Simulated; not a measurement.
## A strain series on RbCl (Fm-3m): uniaxial along x, other directions held

RbCl (started from an entry of an open crystallographic database), relaxed with r2SCAN, then strained (uniaxial along x, other directions held; changes of length per length, axes as in the cell below) with the atoms relaxed again within the symmetry that is left. It is cubic, Fm-3m (No. 225); conventional cell a = 6.611 Å, 36.12 Å³ an atom. Rb is surrounded by 6 Cl at 3.31 Å; Cl is surrounded by 6 Rb at 3.31 Å. Calculated for a static, non-magnetic cell.

```
CELL_PARAMETERS angstrom
0.00000 3.30573 3.30573
3.30573 0.00000 3.30573
3.30573 3.30573 0.00000
ATOMIC_POSITIONS crystal
Rb 0.00000 0.00000 0.00000
Cl 0.50000 0.50000 0.50000
```

Gaps are the least over each mesh (PBE 6×6×6, r2SCAN 6×6×6, HSE06 4×4×4 when unstrained) and the special points, which keep their unstrained names; stress is the change from the unstrained cell, compression positive.

```
strain (%)  gap, PBE (eV)  gap, r2SCAN (eV)  gap, HSE06 (eV)  edges, HSE06  stress along the strain, r2SCAN (GPa)  energy rise, r2SCAN (meV/atom)
     -3.57          5.029             5.625            6.331             Γ                                  +1.88                             7.1
     -2.18          5.005             5.602            6.303             Γ                                  +1.03                             2.5
       0.0          4.957             5.556            6.250             Γ                                   0.00                             0.0
```

Question: Estimate the row for a strain of +3.73 %.

Answer:
```
strain (%)  gap, PBE (eV)  gap, r2SCAN (eV)  gap, HSE06 (eV)  edges, HSE06  stress along the strain, r2SCAN (GPa)  energy rise, r2SCAN (meV/atom)
     +3.73          4.828             5.425            6.113             Γ                                  -1.15                             5.1
```

Between zero and the nearest strains the slope of the HSE06 gap against strain is -0.024 eV per percent for negative and -0.037 for positive strain.

The meshes of the hybrids are coarse, so their gaps aren't converged to the digits shown.

Wall-clock times with 2 atoms in the input: PBE single point (4 runs), 0.51 to 1.3 s each; r2SCAN single point (4 runs), 1.1 to 3.6 s each; HSE06 single point (4 runs), 9 to 23 s each. They ran on 4 threads of various Arm Neoverse and Intel Xeon processors. Launch command: `dft run input.yaml --threads 4 --pin off --max-ram 5529MiB --backend cpu --events-out ev --progress --plain --runs-dir out`. Each time covers all that its run computed. The hosts were shared, so the times are rough. The program was a development build.
